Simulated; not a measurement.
# MnAl: varying the input, part 3 of 3

The task: vary one input for MnAl at random, run each variation, and where one fails, undo its changes one group at a time.

DFT PBE, scalar-relativistic, plane waves, PAW for the reference; the trials change it, as their inputs show.

These settings were drawn at random to show what each does; none of the numbers is a converged property of the crystal.

The input of step 2, to which the differences refer:

```yaml
crystal:
  lattice:
    - [2.947898, 0.0, 0.0]
    - [0.0, 2.947898, 0.0]
    - [0.0, 0.0, 2.947898]
  atoms:
    - { symbol: Mn, position: [0.5, 0.5, 0.5], spin: 4.0 }
    - { symbol: Al, position: [0.0, 0.0, 0.0] }
basis:
  ecutwfc: 420
kpoints:
  mp_grid: { grid: [6, 6, 6] }
hamiltonian:
  xc: pbe
scf:
  occupations: { method: gaussian, width: 0.1 }
  lower_state_search: "off"
output:
  forces: true
  stress: true
  eigenvalues: true
  populations: true
magnetization:
  spin_polarized: true
```

**8. Trial 5**

File input.yaml:

```yaml
crystal:
  lattice:
    - [2.947898, 0.0, 0.0]
    - [0.0, 2.947898, 0.0]
    - [0.0, 0.0, 2.947898]
  atoms:
    - { symbol: Mn, position: [0.5, 0.5, 0.5], spin: 1.91 }
    - { symbol: Al, position: [0.0, 0.0, 0.0] }
basis: {}
kpoints:
  mp_grid: { kspacing: 1.5 }
hamiltonian:
  xc: revpbe
scf:
  occupations: { method: gaussian, width: 0.1 }
  lower_state_search: "off"
  mixing:
    algorithm: anderson
    beta: 0.92
    ndim: 20
    preconditioner: local_kerker
  initial_density: { chi_scale: 0, normalization: atom }
  max_iter: 30
  convergence: { dr2_threshold: "1e-11 eV" }
output:
  forces: true
  stress: true
  eigenvalues: true
  populations: true
magnetization:
  spin_polarized: true
```

Command:

```console
$ dft run input.yaml --threads 1 --pin off --max-ram 1331MiB --backend cpu --events-out ev --progress --plain --runs-dir out
```

Standard output:

```text
Warning: RAYON_NUM_THREADS=1 ignored (pool sized by the plan → 1); use --threads N
Engine: dft, x86_64-unknown-linux-gnu
Pseudopotentials: kind: paw
Pseudopotential: Mn, paw, valence charge 15, recommended cutoff 420 eV (normal), Mn.paw
Pseudopotential: Al, paw, valence charge 3, recommended cutoff 420 eV (normal), Al.paw
Functional definition: revPBE
  parameter kappa = 1.245
  parameter beta = 0.06672455060314922
  exchange = pbe_x(kappa = kappa, mu = beta*pi^2/3)
  correlation = pbe_c(beta = beta)
Crystal: 2 atoms, lattice volume = 25.618 Å³
Basis set: ecut = 420 eV, 485 PW (Γ), exchange–correlation on 40×40×40 points (8 copies of the dense FFT grid, shifted against one another)
Bands: 14, of which v1, the nominal top of the filled ones, is band 9 counted from 1 (8 counted from 0)
Symmetry: 48 space group operations
Space group: Pm-3m (ITA 221), of the structure as read, at distance tolerance 2.9e-5 Å
Magnetic group: BNS 221.92 (UNI 1594), of the structure as read, at distance tolerance 2.9e-5 Å
k-points: 4 of 8
Non-local potential: Mn, projectors of the file, l = 0: 3, l = 1: 2, l = 2: 3, l = 3: 1
Non-local potential: Al, projectors of the file, l = 0: 2, l = 1: 2, l = 2: 1
PAW form: soft (Blöchl's): semilocal exchange-correlation on the pseudo side does not see the compensation charge
PAW frozen core: Mn, regenerated for the run's functional, and the local potential with it (the file was generated under x = pbe(κ = 0.804, μ = 0.2195149727645171), c = pbe(β = 0.06672455060314922))
PAW frozen core: Al, regenerated for the run's functional, and the local potential with it (the file was generated under x = pbe(κ = 0.804, μ = 0.2195149727645171), c = pbe(β = 0.06672455060314922))
PAW one-centre angular grid: Mn, 590 points (default); XC on 64 Gauss nodes
PAW one-centre angular grid: Al, 110 points (default); XC on 64 Gauss nodes
Initial density: superposition of atomic densities (neutral atoms: chi_scale 0, normalization atom)
Starting moments: Σ|m| = 1.91 μB on 1 of 2 sites
Initial wavefunctions: pseudopotential atomic-orbital guess
Functional: x = revpbe(κ = 1.245, μ = 0.2195149727645171), c = pbe(β = 0.06672455060314922)
spin=Collinear: local-Kerker preconditioning applied to the charge; magnetization (m = ρ↑ − ρ↓) channel mixes plain (no charge-response kernel on spin).
iter 1 solved again at ethr=1.57e-3 eV; its pass at ethr=3.10e-3 eV (dr2=2.82e-1 eV) is discarded
SCF iter   1: F=—  HF=-4442.217532 eV  |F-HF|=—  |Δ(HF+E_count)|=         —  Δρ=3.80e-2 (↑3.80e-2 ↓1.62e-2)  dr2=2.82e-1  dr2_m=9.41e-2  M=1.602 μB ∫|m|=1.724 μB  β_m=0.92  ethr=1.57e-3  ⟨swp⟩=1.0  Hψ=706  notcnv=0
SCF iter   2: F=—  HF=-4442.286392 eV  |F-HF|=—  |Δ(HF+E_count)|=   6.89e-2  Δρ=1.42e-2 (↑1.29e-2 ↓1.42e-2)  dr2=1.33e-1  dr2_m=2.73e-3  M=1.566 μB ∫|m|=1.737 μB  β_m=0.92  ethr=1.57e-3  ⟨swp⟩=2.4  Hψ=218  notcnv=0  κ⁻¹=1.0e0(r=1)
SCF iter   3: F=—  HF=-4442.286976 eV  |F-HF|=—  |Δ(HF+E_count)|=   5.84e-4  Δρ=3.24e-2 (↑3.24e-2 ↓1.13e-2)  dr2=1.04e-1  dr2_m=9.94e-2  M=1.287 μB ∫|m|=1.484 μB  β_m=0.92  ethr=7.37e-4  ⟨swp⟩=3.4  Hψ=257  notcnv=0  defer=1  κ⁻¹=3.3e-1(r=2)
SCF iter   4: F=—  HF=-4442.287025 eV  |F-HF|=—  |Δ(HF+E_count)|=   4.96e-5  Δρ=7.43e-3 (↑7.43e-3 ↓5.52e-3)  dr2=1.48e-3  dr2_m=8.80e-3  M=1.250 μB ∫|m|=1.416 μB  β_m=0.92  ethr=5.78e-4  ⟨swp⟩=2.5  Hψ=205  notcnv=0  defer=2  κ⁻¹=9.0e-4(r=3)
SCF iter   5: F=—  HF=-4442.289084 eV  |F-HF|=—  |Δ(HF+E_count)|=   2.06e-3  Δρ=1.72e-3 (↑1.72e-3 ↓1.65e-3)  dr2=1.01e-4  dr2_m=5.02e-4  M=1.250 μB ∫|m|=1.401 μB  β_m=0.92  ethr=8.20e-6  ⟨swp⟩=2.0  Hψ=138  notcnv=0  defer=2  κ⁻¹=2.3e-4(r=4)
SCF iter   6: F=—  HF=-4442.289230 eV  |F-HF|=—  |Δ(HF+E_count)|=   1.47e-4  Δρ=4.22e-4 (↑3.73e-4 ↓4.22e-4)  dr2=1.61e-6  dr2_m=3.66e-5  M=1.250 μB ∫|m|=1.398 μB  β_m=3.68  ethr=5.62e-7  ⟨swp⟩=2.6  Hψ=162  notcnv=0  defer=2
Mixer restart at iter 6: flushing history
spin-set hold released at iteration 6 (site moments contracting): the magnetisation degrees of freedom join the quasi-Newton model from the next iteration; the mixer history was flushed
SCF iter   7: F=—  HF=-4442.289111 eV  |F-HF|=—  |Δ(HF+E_count)|=   1.20e-4  Δρ=8.88e-4 (↑8.08e-4 ↓8.88e-4)  dr2=1.12e-6  dr2_m=1.69e-4  M=1.250 μB ∫|m|=1.394 μB  β_m=3.68  ethr=8.96e-9  ⟨swp⟩=2.8  Hψ=196  notcnv=0  defer=2  κ⁻¹=1.0e0(r=1)
SCF iter   8: F=—  HF=-4442.289215 eV  |F-HF|=—  |Δ(HF+E_count)|=   1.04e-4  Δρ=5.91e-5 (↑5.91e-5 ↓5.32e-5)  dr2=4.61e-8  dr2_m=7.17e-7  M=1.250 μB ∫|m|=1.396 μB  β_m=3.68  ethr=6.24e-9  ⟨swp⟩=2.2  Hψ=184  notcnv=0  defer=2  κ⁻¹=3.7e-3(r=2)
SCF iter   9: F=—  HF=-4442.289215 eV  |F-HF|=—  |Δ(HF+E_count)|=   2.18e-7  Δρ=3.21e-5 (↑3.21e-5 ↓3.18e-5)  dr2=2.23e-8  dr2_m=2.34e-7  M=1.250 μB ∫|m|=1.396 μB  β_m=3.68  ethr=2.56e-10  ⟨swp⟩=2.2  Hψ=189  notcnv=0  defer=2  κ⁻¹=1.4e-3(r=3)
SCF iter  10: F=—  HF=-4442.289215 eV  |F-HF|=—  |Δ(HF+E_count)|=   5.40e-7  Δρ=5.48e-6 (↑5.48e-6 ↓5.21e-6)  dr2=2.34e-10  dr2_m=6.59e-9  M=1.250 μB ∫|m|=1.396 μB  β_m=3.68  ethr=1.24e-10  ⟨swp⟩=2.4  Hψ=187  notcnv=0  defer=2  κ⁻¹=9.0e-5(r=4)
SCF iter  11: F=—  HF=-4442.289215 eV  |F-HF|=—  |Δ(HF+E_count)|=   4.44e-9  Δρ=4.30e-6 (↑3.59e-6 ↓4.30e-6)  dr2=2.09e-9  dr2_m=3.04e-9  M=1.250 μB ∫|m|=1.396 μB  β_m=3.68  ethr=1.30e-12  ⟨swp⟩=2.4  Hψ=186  notcnv=0  defer=2  κ⁻¹=2.7e-5(r=5)
SCF iter  12: F=—  HF=-4442.289215 eV  |F-HF|=—  |Δ(HF+E_count)|=   5.14e-9  Δρ=9.23e-7 (↑4.31e-7 ↓9.23e-7)  dr2=2.82e-10  dr2_m=3.56e-11  M=1.250 μB ∫|m|=1.396 μB  β_m=3.68  ethr=1.30e-12  ⟨swp⟩=2.1  Hψ=182  notcnv=0  defer=2  κ⁻¹=1.9e-6(r=6)
SCF iter  13: F=—  HF=-4442.289215 eV  |F-HF|=—  |Δ(HF+E_count)|=   1.58e-9  Δρ=2.17e-7 (↑1.23e-7 ↓2.17e-7)  dr2=1.44e-11  dr2_m=2.69e-12  M=1.250 μB ∫|m|=1.396 μB  β_m=3.68  ethr=1.30e-12  ⟨swp⟩=2.2  Hψ=152  notcnv=0  defer=2  κ⁻¹=1.5e-7(r=7)
SCF iter  14: F=—  HF=-4442.289215 eV  |F-HF|=—  |Δ(HF+E_count)|=  1.82e-12  Δρ=2.02e-7 (↑2.02e-7 ↓1.64e-7)  dr2=2.17e-11  dr2_m=1.32e-12  M=1.250 μB ∫|m|=1.396 μB  β_m=3.68  ethr=1.00e-12  ⟨swp⟩=5.6  Hψ=415  notcnv=0  κ⁻¹=7.5e-9(r=8)
SCF iter  15: F=—  HF=-4442.289215 eV  |F-HF|=—  |Δ(HF+E_count)|=  3.64e-12  Δρ=1.67e-7 (↑1.67e-7 ↓1.01e-7)  dr2=1.34e-11  dr2_m=4.06e-13  M=1.250 μB ∫|m|=1.396 μB  β_m=3.68  ethr=1.00e-12  ⟨swp⟩=1.0  Hψ=110  notcnv=0  κ⁻¹=8.7e-11(r=9)
SCF iter  16: F=-4442.289215 eV  HF=-4442.289215 eV  |F-HF|=9.09e-13  |Δ(HF+E_count)|=  2.73e-12  Δρ=5.44e-8 (↑5.44e-8 ↓3.83e-8)  dr2=1.07e-12  dr2_m=1.90e-13  M=1.250 μB ∫|m|=1.396 μB  ethr=1.00e-12  ⟨swp⟩=4.2  Hψ=341  notcnv=0
SCF 1 converged in 16 iterations: F = -4442.289215 eV  dr2 = 1.07e-12
this state was not tested for a lower state beside it, because the mixer in use, unlike msr1, does not test its closes by its own steps (another_mixer; see scf.mixing.algorithm and scf.lower_state_search)
SCF converged after 16 iterations
Magnetization: 1.2500 μB (9.6250 up, 8.3750 down)
Absolute magnetization: 1.3954 μB (∫|ρ↑−ρ↓|, with the PAW one-centre terms)
Spin contamination: 0.0109 ħ² per cell (⟨S²⟩ above its minimum at these occupations)
Per-site moments (μB) at R_I (Å): [(1.2775410407196677, 1.0530937542532024), (-0.038428887954565324, 1.0530937542532024)]
Free energy (F): -4442.289215 eV
Harris-Foulkes:  -4442.289215 eV  (|F-HF|=9.09e-13)
Internal energy: -4442.269924 eV  (E = F + TS)
E sigma→0 (E₀):  -4442.279570 eV
Entropy (-TS):   -0.019291 eV (-9.646 meV/atom)
Fermi energy:    13.311437 eV
--- Per-component energies (eV) ---
  E_band       = -233.597595
  E_kinetic    = 331.599015
  E_local      = -2259.294623  (includes V_loc(G=0)·N_el)
  E_nonlocal   = 250.044427
  E_hartree    = 961.150265
  E_xc         = -155.239672
  E_vxc        = -176.576518  (∫ρ·V_xc dr)
  E_paw        = -1772.655077  (= ΣΔE_a)
  E_vpaw       = -301.670350  (= ΣTr[D̂ρ^β])
  E_aug_tail   = -0.000012  (compensation charges beyond the density's cutoff)
  E_ewald      = -1797.824355
  E_core_change = -0.049893  (= ΣΔE_core)
  E_smearing   = -0.019291  (= −TS)
  E_closure    = 0.000000  (closes the sum)
  Σ components = -4442.289215   (vs F -4442.289215, Δ=0.00e0)
--- Forces (eV/Å), atoms counted from 1 ---
  atom   1  Mn    -0.00000000    -0.00000000     0.00000000
  atom   2  Al    -0.00000000     0.00000000    -0.00000000
  max |Σ_I F_I| component: 3.94e-30 eV/Å
--- Stress (GPa, compression-positive) ---
        1.180781      -0.000000       0.000000
        0.000000       1.180781       0.000000
        0.000000       0.000000       1.180781
  P = ⅓ Tr σ = 1.1808 GPa (11.808 kbar)
--- Band table (eV; the first three rows and the last of 8) ---
  k-point 0 ↑: bands = ["-66.5035", "-35.1758", "-35.1758", "-35.1758", "3.2608", "10.7423", "10.7423", "12.5801", "12.5801", "12.5801", "19.1967", "19.1967", "19.1967", "22.3513"]
  k-point 1 ↑: bands = ["-66.4979", "-35.2469", "-35.1700", "-35.1700", "7.2454", "7.4571", "11.3485", "11.6474", "11.6474", "12.6984", "14.1728", "21.5599", "23.7951", "23.7951"]
  k-point 2 ↑: bands = ["-66.4924", "-35.2386", "-35.2386", "-35.1639", "8.2086", "10.7561", "11.2225", "11.2225", "11.8803", "11.8803", "13.7204", "16.4976", "16.9496", "25.1585"]
  k-point 3 ↓: bands = ["-65.1050", "-33.8754", "-33.8754", "-33.8754", "10.2744", "10.2744", "10.2744", "14.5030", "14.5030", "16.2779", "16.2779", "16.2779", "16.7751", "19.6950"]
--- Löwdin populations: 2 sites ---
  site symbol       q [e]    m [muB]
     0     Mn     14.4822     1.3449
     1     Al      3.4216    -0.0935
  spilling = 0.005345 (of n_electrons = 18.000000)
```

Wall time 2.8 s (1 thread of an x86-64 CPU, shared host); peak memory 0.27 GiB.

The run converges in 16 SCF iterations on 4 irreducible k-points: pressure 1.18 GPa, no gap on the mesh, cell moment 1.25 μB. It warns that the state wasn't tested for a lower one.

**9. Summary of the trials**

What follows sums up all 3 parts.

| trial | keys drawn | first outcome | set back | last run, energy against the reference (per atom) | its CPU time |
| --- | --- | --- | --- | --- | --- |
| 1 | the wavefunction cutoff, the grid and accuracy keys | converged | none | 13.18 eV | 2.4 s |
| 2 | the occupations | converged | none | -1.05 meV | 4.8 s |
| 3 | the band count, the structure, the dispersion correction, the k-points, the task, the functional | converged | none | n/a | 2.6 s |
| 4 | the k-points, the occupations, the symmetry keys, the functional | refused | the functional | 776 meV | 1.6 s |
| 5 | the wavefunction cutoff, the SCF limits, the k-points, the mixing, the functional | converged | none | n/a | 2.1 s |

Of the 5 drawn inputs in this table 4 converged at once. Energies (at zero smearing) are compared only where functional, U, dispersion, potentials, charge, fields and number of atoms are the reference's. Settings here are deliberately varied, not converged.
